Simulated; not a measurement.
# Structure relaxation of Cr₂₃C₆

Computed with DFT PBE, scalar-relativistic, plane waves, PAW. Cutoff 420 eV, Γ-centred k mesh, Gaussian smearing, no spin polarisation in the final step.

A relaxed cell is given with its space group left out.

```yaml
crystal:
  lattice:
    - [0.00000, 5.27213, 5.27213]
    - [5.27213, 0.00000, 5.27213]
    - [5.27213, 5.27213, 0.00000]
  atoms:
    - { symbol: Cr, position: [0.11870, 0.11870, 0.64389] }
    - { symbol: Cr, position: [0.88130, 0.35611, 0.88130] }
    - { symbol: Cr, position: [0.88130, 0.88130, 0.35611] }
    - { symbol: Cr, position: [0.35611, 0.88130, 0.88130] }
    - { symbol: Cr, position: [0.11870, 0.11870, 0.11870] }
    - { symbol: Cr, position: [0.50000, 0.16047, 0.83953] }
    - { symbol: Cr, position: [0.50000, 0.16047, 0.50000] }
    - { symbol: Cr, position: [0.16047, 0.50000, 0.83953] }
    - { symbol: Cr, position: [0.83953, 0.16047, 0.50000] }
    - { symbol: Cr, position: [0.50000, 0.50000, 0.83953] }
    - { symbol: Cr, position: [0.16047, 0.50000, 0.50000] }
    - { symbol: Cr, position: [0.83953, 0.50000, 0.50000] }
    - { symbol: Cr, position: [0.83953, 0.50000, 0.16047] }
    - { symbol: Cr, position: [0.16047, 0.83953, 0.50000] }
    - { symbol: Cr, position: [0.50000, 0.50000, 0.16047] }
    - { symbol: Cr, position: [0.50000, 0.83953, 0.50000] }
    - { symbol: Cr, position: [0.50000, 0.83953, 0.16047] }
    - { symbol: Cr, position: [0.11870, 0.64389, 0.11870] }
    - { symbol: Cr, position: [0.64389, 0.11870, 0.11870] }
    - { symbol: Cr, position: [0.88130, 0.88130, 0.88130] }
    - { symbol: Cr, position: [0.25000, 0.25000, 0.25000] }
    - { symbol: Cr, position: [0.75000, 0.75000, 0.75000] }
    - { symbol: Cr, position: [0.50000, 0.50000, 0.50000] }
    - { symbol: C, position: [0.22322, 0.77678, 0.22322] }
    - { symbol: C, position: [0.77678, 0.77678, 0.22322] }
    - { symbol: C, position: [0.22322, 0.22322, 0.77678] }
    - { symbol: C, position: [0.22322, 0.77678, 0.77678] }
    - { symbol: C, position: [0.77678, 0.22322, 0.22322] }
    - { symbol: C, position: [0.77678, 0.22322, 0.77678] }
```

The zero of energy is the elements' standard structures at the same level; no fitted shifts are applied.

Q: What space group does it have?

A: Fm-3m (No. 225). Conventional cell: a = 10.544 Å. Cr on Wyckoff site f (8 atoms of the primitive cell) is coordinated by 3 C at 2.09 Å and 10 Cr at 2.40–2.61 Å; Cr on Wyckoff site i (12 atoms of the primitive cell) has 2 C at 2.12 Å and 1 Cr at 2.39 Å (next Cr at 2.53 Å); around Cr on Wyckoff site c (2 atoms of the primitive cell) lie 4 Cr at 2.40 Å and 12 Cr at 2.89 Å; Cr on Wyckoff site b (1 atom of the primitive cell) has 12 Cr at 2.53 Å.

Q: How far does it lie from the elements in energy?

A: -0.08 eV/atom.

Q: Is it a metal?

A: Yes, bands cross the Fermi level on the 6×6×6 mesh.

The final run used a 6×6×6 mesh on its 29-atom cell and 0.10 eV smearing. For metals, differences of a few meV/atom aren't resolved.

Cost: 3 runs of about 14 core-minutes in all, on Arm Neoverse V2 (shared hosts).